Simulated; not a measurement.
Crystal: SrC2.

```xyz
3
Lattice="-2.0572 2.0572 3.3830 2.0572 -2.0572 3.3830 2.0572 2.0572 -3.3830" Properties=species:S:1:pos:R:3 pbc="T T T"
Sr    0.0000    0.0000    0.0000
C     0.0000    0.0000    3.9784
C     0.0000    0.0000    2.7876
```

Base run:

```yaml
Program: an electronic-structure code
Functional: LDA
Potentials_or_basis: all-electron LAPW, scalar-relativistic
Cutoff: 692 eV
Density_cutoff: 2766 eV
Basis_error_allowed: 0.002 eV/atom
k_mesh: 9 × 9 × 9
Occupations: fermi-dirac, width 0.05 eV
Spin: no spin polarisation
```

Its results: band gap on the k mesh 1.82 eV, indirect (least direct gap 2.58 eV); pressure 2.5 GPa; largest force 5.996 eV/Å.

Q: The run is repeated on the same cell with these changes: functional from LDA to r2SCAN. What comes out?

A: Band gap on the k mesh 2.31 eV, indirect (least direct gap 3.07 eV); pressure 5.9 GPa; largest force 5.927 eV/Å.

r2SCAN gives the wider gap, since meta-GGAs in the generalised Kohn-Sham scheme recover part of the derivative discontinuity.

Caveats: forces of over 1 eV/Å show positions far from the minimum, so gaps and moduli don't describe the material at rest.

A k mesh can miss the band edges.

Not every run made on this cell is shown here.

Wall time of the runs with 3 atoms in the input: LDA band structure, 63 s; r2SCAN band structure, 69 s. They ran on 2 threads of Intel Xeon Platinum 8375C (Ice Lake). The times give a sense of scale, and aren't a controlled comparison. The hosts were shared with other jobs. The program was a development build.
